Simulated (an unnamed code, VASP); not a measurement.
**One calculation of CdTe, two programs**

```
Cd Te
1.0
     4.83134    0.00000    0.00000
    -2.41567    4.18406    0.00000
     0.00000    0.00000    7.19971
Cd Te
2 2
Direct
  0.33333 0.66667 0.99189
  0.66667 0.33333 0.49189
  0.33333 0.66667 0.37811
  0.66667 0.33333 0.87811
```

Alike in both runs: task single point; functional PBE; k mesh 9 × 9 × 6; occupations gaussian, width 0.02 eV; no spin polarisation.

|  | VASP | unnamed code |
| --- | --- | --- |
| version | VASP 6.6.1 | unnamed code |
| potentials or method | VASP PAW PBE potentials, release 64 (Cd, Te) | scalar-relativistic, plane waves, PAW |
| plane-wave cutoff (eV) | 520 | 420 |
| valence electrons in the cell | 36 | 72 |

```csv
,VASP,unnamed code,unnamed code less VASP
gap on the k mesh at the Fermi level (eV),0.57,0.58,+0.007
least direct gap on the mesh (eV),0.57,0.58,+0.007
pressure (GPa),0.2,0.1,-0.11
largest component of the traceless stress (GPa),3.15,3.12,-0.032
rms of the force components (eV/Å),0.150,0.145,-0.0041
```

Atom by atom the forces differ by 0.004 eV/Å (rms over components). The two sets of potentials don't hold the same shells in valence.

Caveats: spin-orbit coupling is left out, which moves the levels of the heavy elements; an odd mesh through Γ misses points on the zone boundary, where band edges often lie.

Run times:

|  | VASP | unnamed code |
| --- | --- | --- |
| wall time | not given | 44 s |
| run on | 1 core | 1 thread |
| processor | Intel Xeon Platinum 8259CL (Skylake/Cascade Lake) | not recorded |
| launch command | `mpirun -np 1 vasp_std > vasp.out` | `dft run input.yaml --threads 1 --pin off --max-ram 1331MiB --backend cpu --events-out ev --progress --plain --runs-dir out` |

Each run was timed once on a host shared with other jobs, which can slow it. A time includes anything else that the run computed. The unnamed code was a development build.
